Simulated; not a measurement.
## TaO2: generalised stacking fault

All numbers below come from DFT r2SCAN, scalar-relativistic, plane waves, PAW. The runs took a 500 eV cutoff, a Γ-centred 10×16×5 mesh and Gaussian smearing (0.15 eV). Spin–orbit coupling is left out, which can shift energies with elements as heavy as these. No spin polarisation. Energies are free energies at this smearing, counted from the undisturbed cell; pressure is positive in compression.

The starting cell (relaxed at this level; it needn't be the usual structure):

```xyz
12
Lattice="0.0000 -4.9685 0.0000 0.0000 0.0000 -2.8457 9.9369 0.0000 0.0000" Properties=species:S:1:pos:R:3 pbc="T T T"
Ta    6.9171    0.0000   -1.4229
Ta    1.9486    0.0000   -1.4229
Ta    9.4013   -2.4842    0.0000
Ta    4.4329   -2.4842    0.0000
O     0.5355   -3.5553   -1.4229
O     5.5039   -3.5553   -1.4229
O     8.3302   -1.4132   -1.4229
O     3.3618   -1.4132   -1.4229
O     7.9881   -3.8974    0.0000
O     3.0197   -3.8974    0.0000
O     0.8776   -1.0711    0.0000
O     5.8460   -1.0711    0.0000
```

The cut lies on the cell's a–b face, a (1 0 0) plane (indices in the standard cell, whose axes needn't be the Cartesian ones shown) of area 14.14 Å², between layers 1.07 Å apart. Vector c is tilted by f times 0·a + 1·b (length 2.846 Å) with the atoms' Cartesian places fixed: one unrelaxed fault a cell. The cell is metallic on the mesh throughout.

| f | γ (mJ/m²) | shear traction, the slope of γ along the slip (GPa) |
| --- | --- | --- |
| 0.0000 | 0 | 0.0 |
| 0.1000 | 410 | 28.6 |
| 0.2000 | 1567 | 49.9 |
| 0.4000 | 4445 | 39.7 |

By symmetry 0.6000 repeats 0.4000, 0.8000 repeats 0.2000 in energy, with the opposite slope along the path.

Cost: 4 runs of about 49 core-minutes in all, on Intel Xeon Processor @ 2.50GHz (Skylake/Cascade Lake) (shared hosts).